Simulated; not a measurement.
**GeAs: what symmetry allows forces and stress to be**

```xyz
2
Lattice="-1.8575 1.8575 2.9160 1.8575 -1.8575 2.9160 1.8575 1.8575 -2.9160" Properties=species:S:1:pos:R:3 pbc="T T T"
Ge    0.1500    0.0000    0.0000
As    0.0000    0.0000    2.4144
```

The calculation used an electronic-structure code, DFT PBEsol, scalar-relativistic, plane waves, PAW.

Plane waves to 420 eV, a k mesh through Γ of 14×14×14 on the computed 2-atom cell and Gaussian smearing (0.10 eV); no spin polarisation.

This distorted cell has space group Cm, with 2 operations.

Q: Without a calculation: in which directions can each atom feel a force?

A: A force must be left unchanged by every operation that keeps its atom in place, so it lies in the space that those operations leave fixed. Atoms that the group maps onto each other feel forces of one size.
```json
{"atom": "Ge1", "site symmetry": "m", "operations at the site": "2", "equivalent to atom": "1", "allowed force (Cartesian)": "in the plane normal to (0.00, 1.00, 0.00)"}
{"atom": "As2", "site symmetry": "m", "operations at the site": "2", "equivalent to atom": "2", "allowed force (Cartesian)": "in the plane normal to (0.00, 1.00, 0.00)"}
```

That leaves 4 independent force components of 6, tied by 2 conditions that the forces sum to zero, so 2 remain. A relaxation in this cell that keeps the symmetry moves the atoms in these directions alone.

Q: And the stress tensor?

A: It must be invariant under the point group, which leaves 4 independent components: yz, xy vanish.

Q: Do the computed values obey this?

A: Yes. Forces (eV/Å):
```
Ge1 -0.474  0.000 -0.623
As2  0.474  0.000  0.623
```

Stress (GPa, compression positive, xx yy zz yz xz xy): -1.44 -1.49 4.59 0.00 0.93 0.00. The program imposes the same operations on density, forces and stress, so this confirms the analysis and is no independent test of the calculation.

The PBEsol single point behind this (2 atoms in its input) took 58 s (wall time) on one thread (processor not recorded). The program was a development build.
